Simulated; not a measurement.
**SnSe under strains and displacements**

These are results of an electronic-structure code, DFT PBE, scalar-relativistic, plane waves, PAW, not measurements.

Plane waves to 420 eV, a k mesh through Γ of 10×10×10 on the computed 2-atom cell and Gaussian smearing (0.05 eV); no spin polarisation.

Reference cell:

```yaml
crystal:
  lattice:
    - [0.00000, 3.01000, 3.01000]
    - [3.01000, 0.00000, 3.01000]
    - [3.01000, 3.01000, 0.00000]
  atoms:
    - { symbol: Sn, position: [0.00000, 0.00000, 0.00000] }
    - { symbol: Se, position: [0.50000, 0.50000, 0.50000] }
```

Each variant moves atoms of this cell by the vectors given, if any (Å), and then applies a symmetric strain (tensor components, Cartesian axes). The reference cell isn't relaxed at this level. Energies are per atom at zero smearing, counted from the lowest variant. Pressure is positive in compression.

1. strain (xx yy zz yz xz xy, %) -3.41 -0.94 -2.66 0.00 -2.00 0.00; moves: Sn1 (0.000, 0.060, 0.000); Se2 (0.000, -0.060, 0.000)
2. strain (xx yy zz yz xz xy, %) -0.26 -0.55 -1.91 0.62 0.01 -0.27; moves: Sn1 (-0.017, 0.003, 0.024); Se2 (0.017, -0.003, -0.024)
3. no strain; moves: Sn1 (0.000, 0.000, 0.150)
4. strain (xx yy zz yz xz xy, %) -0.40 -0.40 -0.40 0.00 0.00 0.00
5. strain (xx yy zz yz xz xy, %) 0.19 0.19 0.19 0.00 0.00 0.00
6. strain (xx yy zz yz xz xy, %) 2.12 2.12 2.12 0.00 0.00 0.00
7. strain (xx yy zz yz xz xy, %) 2.70 2.70 2.70 0.00 0.00 0.00
8. strain (xx yy zz yz xz xy, %) 3.71 3.71 3.71 0.00 0.00 0.00
9. no strain; moves: Se2 (-0.009, 0.123, 0.085)
10. strain (xx yy zz yz xz xy, %) 1.76 1.76 1.76 2.00 2.00 -2.00; moves: Sn1 (-0.058, -0.058, 0.058); Se2 (0.058, 0.058, -0.058)
11. strain (xx yy zz yz xz xy, %) -0.19 -0.19 -0.19 0.00 0.00 0.00
12. strain (xx yy zz yz xz xy, %) -2.00 -2.00 -2.00 0.00 0.00 0.00

| variant | ΔE (meV/atom) | P (GPa) | largest force (eV/Å) | gap on mesh (eV) | space group |
| --- | --- | --- | --- | --- | --- |
| 1 | 46.0 | 5.70 | 0.08 | 0.09 | C2 |
| 2 | 11.6 | 2.66 | 0.03 | 0.42 | P1 |
| 3 | 2.1 | 1.38 | 0.06 | 0.57 | I4mm |
| 4 | 3.7 | 1.70 | 0.00 | 0.51 | Fm-3m |
| 5 | 0.0 | 0.74 | 0.00 | 0.50 | Fm-3m |
| 6 | 6.5 | -1.89 | 0.00 | 0.32 | Fm-3m |
| 7 | 13.3 | -2.54 | 0.00 | 0.26 | Fm-3m |
| 8 | 30.2 | -3.57 | 0.00 | 0.15 | Fm-3m |
| 9 | 2.0 | 1.37 | 0.05 | 0.48 | P1 |
| 10 | 11.6 | -1.02 | 0.05 | 0.23 | R3m |
| 11 | 2.0 | 1.34 | 0.00 | 0.51 | Fm-3m |
| 12 | 28.6 | 4.69 | 0.00 | 0.48 | Fm-3m |

This rock-salt form isn't the usual stable structure of the compound.

Run times: 12 timed runs behind this (PBE single point; inputs of 2 atoms) took 2.6 to 55 s of wall time each (median 3.5 s), on one thread (processor not recorded). The program was a development build.
